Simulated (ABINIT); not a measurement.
Crystal: BeSe.

```
CELL_PARAMETERS angstrom
0.00000 2.53500 2.53500
2.53500 0.00000 2.53500
2.53500 2.53500 0.00000
ATOMIC_POSITIONS crystal
Se 0.75000 0.75000 0.75000
Be 0.00000 0.00000 0.00000
```

Program: ABINIT 10.8.3 (patched build). Alike in all runs: task band structure; no spin polarisation; cell as given; k mesh 9 × 9 × 9; smearing fermi-dirac 0.05 eV.

Task: Order these runs on this cell by their pressure, lowest first.
A. level PBEsol; potentials or basis JTH PAW PBE v2.0; cutoff (eV) 517; fine-grid cutoff 1034.03 eV
B. level LDA; potentials or basis JTH PAW LDA v2.0; cutoff (eV) 517; fine-grid cutoff 1034.03 eV
C. level r2SCAN; potentials or basis JTH PAW PBE v2.0; cutoff (eV) 626; fine-grid cutoff 1224.51 eV

Result: B (0.6 GPa), A (3.0 GPa), C (4.7 GPa).

Caveats: the PAW data sets were made with another functional, which shifts forces and pressure a little (some runs).

Runs at the PBE level aren't shown here.

Wall time of the runs with 2 atoms in the input: LDA band structure, 26 s; PBEsol band structure, 31 s; r2SCAN band structure, 2.2 min. They ran on one thread of Arm Neoverse V2. This isn't a like-for-like benchmark. The hosts were shared with other jobs, which can slow a run.
